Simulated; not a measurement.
YbP2Ru2:

```
Yb Ru P
1.0
    -2.03422    2.03422    4.80540
     2.03422   -2.03422    4.80540
     2.03422    2.03422   -4.80540
Yb Ru P
1 2 2
Direct
  0.00000 0.00000 0.00000
  0.75000 0.25000 0.50000
  0.25000 0.75000 0.50000
  0.63010 0.63010 0.00000
  0.36990 0.36990 0.00000
```

The cell comes from a database or a generator and needn't be the stable form of this composition.

* Program: an electronic-structure code
* Task: single point
* Functional: PBE
* Potentials or basis: built-in PAW
* Cutoff: 420 eV (not typed: the program's choice for these potentials)
* k mesh: 9 × 9 × 9
* Occupations: fermi-dirac, width 0.05 eV
* Spin: collinear spin, ferromagnetic start
* Starting moments: [1.0, 1.0, 1.0, 0.0, 0.0] μB

On this cell: pressure 0.1 GPa; largest force 0.367 eV/Å; net moment 0.00 μB per cell; band gap on the k mesh none (metal or under the smearing width).

The same run follows on a disturbed copy (atoms moved at random, drawn with an rms of 0.05 Å):

```
Yb Ru P
1.0
    -2.03422    2.03422    4.80540
     2.03422   -2.03422    4.80540
     2.03422    2.03422   -4.80540
Yb Ru P
1 2 2
Direct
  0.99772 0.98850 0.98774
  0.75179 0.24978 0.50171
  0.24367 0.73742 0.48263
  0.64141 0.62359 0.00326
  0.36178 0.37294 0.99438
```

Task: What does the disturbed cell give?

Result: The energy (extrapolated to zero smearing) moves by +13.2 meV/atom; pressure 0.8 GPa; largest force 1.176 eV/Å; net moment 0.00 μB per cell; band gap on the k mesh none (metal or under the smearing width).

Forces on the atoms (eV/Å):
```
Yb   0.109  0.019  0.045
Ru  -0.638 -0.549  0.016
Ru   0.860  0.794  0.113
P    0.241 -0.711 -0.564
P   -0.572  0.447  0.390
```

Stress tensor (GPa, compression positive):
```
 0.01  0.16 -1.44
 0.16  0.30  1.98
-1.44  1.98  1.99
```

Caveats: spin-orbit coupling is left out, which moves the levels of the heavy elements; without U or exact exchange the f levels are misplaced, which can close gaps and shift moments and volumes; the starting moments weren't kept.

Time and hardware: of two timed runs behind this (PBE single point; inputs of 5 atoms), the shorter took 39 s of wall time and the longer 4.5 min, on 2 threads of Arm Neoverse V1. Launch command: `dft run input.yaml --threads 2 --pin off --max-ram 5120MiB --backend cpu --events-out ev --progress --plain --runs-dir out`. The hosts were shared, so the times are rough. The program was a development build.
